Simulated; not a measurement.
Crystal: TiS2.

```
Ti S
1.0
     3.41200    0.00000    0.00000
    -1.70600    2.95488    0.00000
     0.00000    0.00000    5.69500
Ti S
1 2
Cartesian
  0.0000 0.0000 0.0000
  1.7060 0.9850 4.2713
  0.0000 1.9699 1.4238
```

```yaml
Program: an electronic-structure code
Task: relaxation of cell and atoms
Functional: PBE
Dispersion: D3(BJ)
Potentials_or_basis: built-in PAW
Cutoff: "420 eV (not typed: the program's choice for these potentials)"
k_mesh: 9 × 9 × 5
Occupations: fermi-dirac, width 0.05 eV
Spin: no spin polarisation
```

At the start: volume 19.14 Å³/atom.

Problem. Where does the relaxation end?

Solution. It ends after 6 steps and the volume is 17.94 Å³/atom (-6.3 %); space group P-3m1 (No. 164, to 0.05 Å).

The path:
```tsv
step	energy change (eV)	largest force (eV/Å)	volume (Å³)
1	0.0000	0.1185	57.42
2	-0.0187	0.2533	52.94
3	-0.0265	0.0559	54.14
4	-0.0273	0.0029	53.90
5	-0.0273	0.0015	53.82
6	-0.0271	0.0014	53.82
```

Final structure:
```
Ti S
1.0
     3.35727    0.00000    0.00000
    -1.67864    2.90748    0.00000
     0.00000    0.00000    5.51338
Ti S
1 2
Direct
  0.00000 0.00000 0.00000
  0.66667 0.33333 0.74060
  0.33333 0.66667 0.25940
```

Caveat: the plane-wave basis is chosen anew once the cell has moved, so the energies of steps on either side of that aren't comparable; pairwise dispersion overbinds metals, which lowers pressure and volume.

Timing: the PBE+D3(BJ) cell relaxation behind this (3 atoms in its input) took 2.8 s of wall time on 2 threads of AMD EPYC 9R45 (Zen 5), with a peak memory of 0.44 GiB. Command: `dft run input.yaml --threads 2 --pin off --max-ram 5632MiB --backend cpu --events-out ev --progress --plain --runs-dir out`. The host was shared with other jobs. The program was a development build.
